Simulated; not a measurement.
This script makes an equation of state with a fit of YbZn2P2, space group P-3m1 with the program, Python API.

Script `run_eos.py`:
```python
"""Energy against volume for YbZn2P2, with a fit."""

import warnings

import dft as az
import numpy as np
from pymatgen.analysis.eos import EOS

vectors0 = np.array([
    [4.035, 0.0, 0.0],
    [-2.0175, 3.494413, 0.0],
    [0.0, 0.0, 6.744],
])
sites = [
    ("Yb", [0.0, 0.0, 0.0]),
    ("Zn", [1 / 3, 2 / 3, 0.634]),
    ("Zn", [2 / 3, 1 / 3, 0.366]),
    ("P", [1 / 3, 2 / 3, 0.2589]),
    ("P", [2 / 3, 1 / 3, 0.7411]),
]


def build(cell):
    crystal = az.Crystal(lattice=az.Lattice.of(cell))
    for symbol, position in sites:
        crystal = crystal.atom(symbol, position)
    return crystal


def main() -> None:
    warnings.simplefilter("ignore", az.DeckWarning)

    # uniform scaling of the cell
    volumes, energies = [], []
    for scale in np.linspace(0.88, 1.12, 7):
        cell = vectors0 * scale ** (1 / 3)
        base = (
            build(cell).calculation()
            .functional("PBEsol")
            .pseudopotentials("paw")
            .basis(470)
            .occupations("Fermi-Dirac")
            .kpoints(7, 7, 4)
        )
        report = base.run().report
        volumes.append(abs(np.linalg.det(cell)) / len(sites))
        energies.append(report["free_energy_ev"] / len(sites))
        print(f"V = {volumes[-1]:8.4f} A^3/atom  F = {energies[-1]:.5f} eV/atom")

    for form in ["birch_murnaghan", "murnaghan", "pourier_tarantola"]:
        fit = EOS(eos_name=form).fit(volumes, energies)
        print(f"{form:18s} V0 {fit.v0:8.4f} A^3/atom  B0 {fit.b0_GPa:7.1f} GPa  B1 {fit.b1:5.2f}")


if __name__ == "__main__":
    main()
```

Its results, one of them left out:

| V (Å³/atom) | F less the lowest row shown (meV/atom) |
| --- | --- |
| 16.736 | 21.86 |
| 17.497 | 1.32 |
| 18.257 | 0.00 |
| 19.018 | 13.97 |
| 19.779 | 40.04 |
| 20.539 | 75.67 |
| 21.300 | ? |

What is the missing energy at 21.300 Å³ an atom?

A third-order Birch-Murnaghan fit, E = E0 + (9 V0 B0 / 16) [(t - 1)³ B' + (t - 1)² (6 - 4t)] with t = (V0/V)^(2/3), through the 6 rows shown gives V0 = 17.928 Å³, B0 = 83.4 GPa, B' = 4.49 and E0 = -1.51 meV. At V = 21.300 Å³, t = 0.89144, and the fit extrapolates to 118.90 meV. The run gave 118.79 meV, a miss of 0.10 meV.

Reading the output:
- Semilocal functionals put the nearly full 4f shell of Yb too close to the Fermi level.
- Shape and fractional positions are held along the curve, so the bulk modulus is an upper value where they are free to relax.
- The structure is a deposited one; some such entries were measured under pressure or heat, so a shift against it needn't be the functional's error alone.
- It ran for 68 s on 1 thread of Arm Neoverse V1, on a shared host, peak memory 0.58 GiB.
